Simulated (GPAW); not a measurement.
# TiS (P-6m2) in GPAW: RPA correlation energy with PBE+U

Aim: the RPA correlation energy of TiS with PBE+U.

Everything below comes from runs of GPAW 26.7.0. Logs are shortened: lines on timing, memory, paths and dates and some standing lists are left out, and cuts for length are marked. The log counts tension as positive stress, the text compression.

## 1. The crystal as given

It takes space group P-6m2 (No. 187, hexagonal). The conventional cell has a = 3.267 Å, b = 3.267 Å, c = 3.217 Å, α = 90.00°, β = 90.00°, γ = 120.00°. Ti (site symmetry -6m2) has 6 S at 2.48 Å as nearest neighbours. S (site symmetry -6m2) has 6 Ti at 2.48 Å as nearest neighbours.

The cell comes from a database or a generator and needn't be the stable form of this composition.

## 2. RPA correlation energy, PBE+U

File run.py:

```python
import numpy as np
from ase import Atoms
from ase.units import Bohr, Ha
from gpaw import GPAW, PW
from gpaw.hybrids.energy import non_self_consistent_energy
from gpaw.xc.fxc import FXCCorrelation

atoms = Atoms(['Ti', 'S'],
              cell=[[3.2671707815, 0.0, 0.0],
                    [-1.6335853908, 2.8294528953, 0.0],
                    [0.0, 0.0, 3.21706211]],
              scaled_positions=[[0.6666666667, 0.3333333333, 0.0],
                                [0.0, 0.0, 0.5]],
              pbc=True)

for x in [1.0]:
    ecuts = np.array([128.0, 160.0, 200])
    a = atoms.copy()
    a.set_cell(atoms.cell * x**(1 / 3), scale_atoms=True)
    calc = GPAW(mode=PW(450),
                xc='PBE',
                kpts={'size': (3, 3, 3), 'gamma': True},
                occupations={'name': 'fermi-dirac', 'width': 0.05},
                setups={'S': 'v3', 'Ti': ':d,5.0'},
                nbands=-10,
                convergence={'density': 1e-06},
                maxiter=80,
                txt=f'gs-{x:.2f}.txt')
    a.calc = calc
    dft = a.get_potential_energy(force_consistent=True)
    calc.write(f'gs-{x:.2f}.gpw')
    exx = non_self_consistent_energy(calc, 'EXX').sum()
    calc.diagonalize_full_hamiltonian(nbands=int(a.get_volume() / Bohr**3 * (ecuts[-1] / Ha)**1.5 * 2**0.5 / 3 / np.pi**2) + 30)
    calc.write(f'full-{x:.2f}.gpw', mode='all')
    ec = FXCCorrelation(f'full-{x:.2f}.gpw', xc='rALDA', tag=f'{x:.2f}', nlambda=8, avg_scheme='wavevector',
                        ecut=ecuts, nfrequencies=6, skip_gamma=True, frequency_scale=2.5, txt=f'rpa-{x:.2f}.txt').calculate()
    slope, ec_inf = np.polyfit(ecuts**-1.5, ec, 1)
    print(f'V = {a.get_volume():.4f} A^3: DFT {dft:.5f}, EXX {exx:.5f}, correlation', *ec.round(5), f'extrapolated {ec_inf:.5f}, total {exx + ec_inf:.5f} eV', flush=True)
```

Potentials or basis: GPAW PAW data sets (gpaw-data 1.2.1), newer versions, pw.

The run is started by

```console
$ OMP_NUM_THREADS=1 python run.py
```

The program printed:

```text
Using integrator: PointIntegrator
FrequencyDescriptor(from 0.000+0.008j to 0.000+800.000j eV, 6 points)
Nonperiodic BCs:  [False False False]
Using integrator: PointIntegrator
FrequencyDescriptor(from 0.000+0.008j to 0.000+800.000j eV, 6 points)
Nonperiodic BCs:  [False False False]
Integrating chi0 body.

Symmetries of q_c:
    Direct symmetries (Uq -> q): 6
    Indirect symmetries (TUq -> q): 6
In total 12 allowed symmetries.

  ( 1  1  0)  ( 1  0  0)  ( 0  1  0)  ( 0 -1  0)  (-1  0  0)  (-1 -1  0)
  ( 0 -1  0)  ( 0  1  0)  (-1 -1  0)  (-1  0  0)  ( 1  1  0)  ( 1  0  0)
  ( 0  0  1)  ( 0  0  1)  ( 0  0  1)  ( 0  0  1)  ( 0  0  1)  ( 0  0  1)

  (-1 -1  0)  (-1  0  0)  ( 0 -1  0)  ( 0  1  0)  ( 1  0  0)  ( 1  1  0)
  ( 0  1  0)  ( 0 -1  0)  ( 1  1  0)  ( 1  0  0)  (-1 -1  0)  (-1  0  0)
  ( 0  0  1)  ( 0  0  1)  ( 0  0  1)  ( 0  0  1)  ( 0  0  1)  ( 0  0  1)

9 groups of equivalent kpoints. 66.66666666666667% reduction.

Integral kind: hermitian response function
Integrating chi0 body.

Symmetries of q_c:
    Direct symmetries (Uq -> q): 6
    Indirect symmetries (TUq -> q): 6
In total 12 allowed symmetries.

  ( 1  1  0)  ( 1  0  0)  ( 0  1  0)  ( 0 -1  0)  (-1  0  0)  (-1 -1  0)
  ( 0 -1  0)  ( 0  1  0)  (-1 -1  0)  (-1  0  0)  ( 1  1  0)  ( 1  0  0)
  ( 0  0  1)  ( 0  0  1)  ( 0  0  1)  ( 0  0  1)  ( 0  0  1)  ( 0  0  1)

  (-1 -1  0)  (-1  0  0)  ( 0 -1  0)  ( 0  1  0)  ( 1  0  0)  ( 1  1  0)
  ( 0  1  0)  ( 0 -1  0)  ( 1  1  0)  ( 1  0  0)  (-1 -1  0)  (-1  0  0)
  ( 0  0  1)  ( 0  0  1)  ( 0  0  1)  ( 0  0  1)  ( 0  0  1)  ( 0  0  1)

9 groups of equivalent kpoints. 66.66666666666667% reduction.

Integral kind: hermitian response function
Integrating chi0 body.

Symmetries of q_c:
    Direct symmetries (Uq -> q): 6
    Indirect symmetries (TUq -> q): 6
In total 12 allowed symmetries.

  ( 1  1  0)  ( 1  0  0)  ( 0  1  0)  ( 0 -1  0)  (-1  0  0)  (-1 -1  0)
  ( 0 -1  0)  ( 0  1  0)  (-1 -1  0)  (-1  0  0)  ( 1  1  0)  ( 1  0  0)
  ( 0  0  1)  ( 0  0  1)  ( 0  0  1)  ( 0  0  1)  ( 0  0  1)  ( 0  0  1)

  (-1 -1  0)  (-1  0  0)  ( 0 -1  0)  ( 0  1  0)  ( 1  0  0)  ( 1  1  0)
  ( 0  1  0)  ( 0 -1  0)  ( 1  1  0)  ( 1  0  0)  (-1 -1  0)  (-1  0  0)
  ( 0  0  1)  ( 0  0  1)  ( 0  0  1)  ( 0  0  1)  ( 0  0  1)  ( 0  0  1)

9 groups of equivalent kpoints. 66.66666666666667% reduction.

Integral kind: hermitian response function
Integrating chi0 body.

Symmetries of q_c:
    Direct symmetries (Uq -> q): 4
    Indirect symmetries (TUq -> q): 0
In total 4 allowed symmetries.

  ( 1  1  0)  ( 1  1  0)  ( 1  0  0)  ( 1  0  0)
  ( 0 -1  0)  ( 0 -1  0)  ( 0  1  0)  ( 0  1  0)
  ( 0  0  1)  ( 0  0 -1)  ( 0  0  1)  ( 0  0 -1)

12 groups of equivalent kpoints. 55.55555555555556% reduction.

Integral kind: hermitian response function
Integrating chi0 body.

Symmetries of q_c:
    Direct symmetries (Uq -> q): 4
    Indirect symmetries (TUq -> q): 0
In total 4 allowed symmetries.

  ( 1  1  0)  ( 1  1  0)  ( 1  0  0)  ( 1  0  0)
  ( 0 -1  0)  ( 0 -1  0)  ( 0  1  0)  ( 0  1  0)
  ( 0  0  1)  ( 0  0 -1)  ( 0  0  1)  ( 0  0 -1)

12 groups of equivalent kpoints. 55.55555555555556% reduction.

Integral kind: hermitian response function
Integrating chi0 body.

Symmetries of q_c:
    Direct symmetries (Uq -> q): 4
    Indirect symmetries (TUq -> q): 0
In total 4 allowed symmetries.

  ( 1  1  0)  ( 1  1  0)  ( 1  0  0)  ( 1  0  0)
  ( 0 -1  0)  ( 0 -1  0)  ( 0  1  0)  ( 0  1  0)
  ( 0  0  1)  ( 0  0 -1)  ( 0  0  1)  ( 0  0 -1)

12 groups of equivalent kpoints. 55.55555555555556% reduction.

Integral kind: hermitian response function
Integrating chi0 body.

Symmetries of q_c:
    Direct symmetries (Uq -> q): 2
    Indirect symmetries (TUq -> q): 0
In total 2 allowed symmetries.

  ( 1  1  0)  ( 1  0  0)
  ( 0 -1  0)  ( 0  1  0)
  ( 0  0  1)  ( 0  0  1)

18 groups of equivalent kpoints. 33.333333333333336% reduction.

Integral kind: hermitian response function
Integrating chi0 body.

Symmetries of q_c:
    Direct symmetries (Uq -> q): 2
    Indirect symmetries (TUq -> q): 0
In total 2 allowed symmetries.

  ( 1  1  0)  ( 1  0  0)
  ( 0 -1  0)  ( 0  1  0)
  ( 0  0  1)  ( 0  0  1)

18 groups of equivalent kpoints. 33.333333333333336% reduction.

Integral kind: hermitian response function
Integrating chi0 body.

Symmetries of q_c:
    Direct symmetries (Uq -> q): 2
    Indirect symmetries (TUq -> q): 0
In total 2 allowed symmetries.

  ( 1  1  0)  ( 1  0  0)
  ( 0 -1  0)  ( 0  1  0)
  ( 0  0  1)  ( 0  0  1)

18 groups of equivalent kpoints. 33.333333333333336% reduction.

Integral kind: hermitian response function
Integrating chi0 body.

Symmetries of q_c:
    Direct symmetries (Uq -> q): 6
    Indirect symmetries (TUq -> q): 6
In total 12 allowed symmetries.

  ( 1  0  0)  ( 1  0  0)  ( 0  1  0)  ( 0  1  0)  (-1 -1  0)  (-1 -1  0)
  ( 0  1  0)  ( 0  1  0)  (-1 -1  0)  (-1 -1  0)  ( 1  0  0)  ( 1  0  0)
  ( 0  0  1)  ( 0  0 -1)  ( 0  0  1)  ( 0  0 -1)  ( 0  0  1)  ( 0  0 -1)

  (-1 -1  0)  (-1 -1  0)  ( 0  1  0)  ( 0  1  0)  ( 1  0  0)  ( 1  0  0)
  ( 0  1  0)  ( 0  1  0)  ( 1  0  0)  ( 1  0  0)  (-1 -1  0)  (-1 -1  0)
  ( 0  0 -1)  ( 0  0  1)  ( 0  0 -1)  ( 0  0  1)  ( 0  0 -1)  ( 0  0  1)

8 groups of equivalent kpoints. 70.37037037037037% reduction.

Integral kind: hermitian response function
Integrating chi0 body.

Symmetries of q_c:
    Direct symmetries (Uq -> q): 6
    Indirect symmetries (TUq -> q): 6
In total 12 allowed symmetries.

  ( 1  0  0)  ( 1  0  0)  ( 0  1  0)  ( 0  1  0)  (-1 -1  0)  (-1 -1  0)
  ( 0  1  0)  ( 0  1  0)  (-1 -1  0)  (-1 -1  0)  ( 1  0  0)  ( 1  0  0)
  ( 0  0  1)  ( 0  0 -1)  ( 0  0  1)  ( 0  0 -1)  ( 0  0  1)  ( 0  0 -1)

  (-1 -1  0)  (-1 -1  0)  ( 0  1  0)  ( 0  1  0)  ( 1  0  0)  ( 1  0  0)
  ( 0  1  0)  ( 0  1  0)  ( 1  0  0)  ( 1  0  0)  (-1 -1  0)  (-1 -1  0)
  ( 0  0 -1)  ( 0  0  1)  ( 0  0 -1)  ( 0  0  1)  ( 0  0 -1)  ( 0  0  1)

8 groups of equivalent kpoints. 70.37037037037037% reduction.

Integral kind: hermitian response function
Integrating chi0 body.

Symmetries of q_c:
    Direct symmetries (Uq -> q): 6
    Indirect symmetries (TUq -> q): 6
In total 12 allowed symmetries.

  ( 1  0  0)  ( 1  0  0)  ( 0  1  0)  ( 0  1  0)  (-1 -1  0)  (-1 -1  0)
  ( 0  1  0)  ( 0  1  0)  (-1 -1  0)  (-1 -1  0)  ( 1  0  0)  ( 1  0  0)
  ( 0  0  1)  ( 0  0 -1)  ( 0  0  1)  ( 0  0 -1)  ( 0  0  1)  ( 0  0 -1)

  (-1 -1  0)  (-1 -1  0)  ( 0  1  0)  ( 0  1  0)  ( 1  0  0)  ( 1  0  0)
  ( 0  1  0)  ( 0  1  0)  ( 1  0  0)  ( 1  0  0)  (-1 -1  0)  (-1 -1  0)
  ( 0  0 -1)  ( 0  0  1)  ( 0  0 -1)  ( 0  0  1)  ( 0  0 -1)  ( 0  0  1)

8 groups of equivalent kpoints. 70.37037037037037% reduction.

Integral kind: hermitian response function
Integrating chi0 body.

Symmetries of q_c:
    Direct symmetries (Uq -> q): 3
    Indirect symmetries (TUq -> q): 3
In total 6 allowed symmetries.

  ( 1  0  0)  ( 0  1  0)  (-1 -1  0)  (-1 -1  0)  ( 0  1  0)  ( 1  0  0)
  ( 0  1  0)  (-1 -1  0)  ( 1  0  0)  ( 0  1  0)  ( 1  0  0)  (-1 -1  0)
  ( 0  0  1)  ( 0  0  1)  ( 0  0  1)  ( 0  0  1)  ( 0  0  1)  ( 0  0  1)

12 groups of equivalent kpoints. 55.55555555555556% reduction.

Integral kind: hermitian response function
Integrating chi0 body.

Symmetries of q_c:
    Direct symmetries (Uq -> q): 3
    Indirect symmetries (TUq -> q): 3
In total 6 allowed symmetries.

  ( 1  0  0)  ( 0  1  0)  (-1 -1  0)  (-1 -1  0)  ( 0  1  0)  ( 1  0  0)
  ( 0  1  0)  (-1 -1  0)  ( 1  0  0)  ( 0  1  0)  ( 1  0  0)  (-1 -1  0)
  ( 0  0  1)  ( 0  0  1)  ( 0  0  1)  ( 0  0  1)  ( 0  0  1)  ( 0  0  1)

12 groups of equivalent kpoints. 55.55555555555556% reduction.

Integral kind: hermitian response function
Integrating chi0 body.

Symmetries of q_c:
    Direct symmetries (Uq -> q): 3
    Indirect symmetries (TUq -> q): 3
In total 6 allowed symmetries.

  ( 1  0  0)  ( 0  1  0)  (-1 -1  0)  (-1 -1  0)  ( 0  1  0)  ( 1  0  0)
  ( 0  1  0)  (-1 -1  0)  ( 1  0  0)  ( 0  1  0)  ( 1  0  0)  (-1 -1  0)
  ( 0  0  1)  ( 0  0  1)  ( 0  0  1)  ( 0  0  1)  ( 0  0  1)  ( 0  0  1)

12 groups of equivalent kpoints. 55.55555555555556% reduction.

Integral kind: hermitian response function
```

It took 2.5 min on 1 thread of Intel Xeon 6975P-C (Granite Rapids), shared host; peak memory 0.48 GiB.

What came out:

```
Free energy                              : -9.5481 eV
Band gap on the k mesh, mean-field level : none (metal or under the smearing width)
```

Caveat: the k mesh is coarse (spacing up to 0.74 Å⁻¹), so the values aren't converged; response on these states lacks terms of the Hamiltonian; RPA of a metal hangs on this mesh; U without spin polarisation on a metal has little footing.
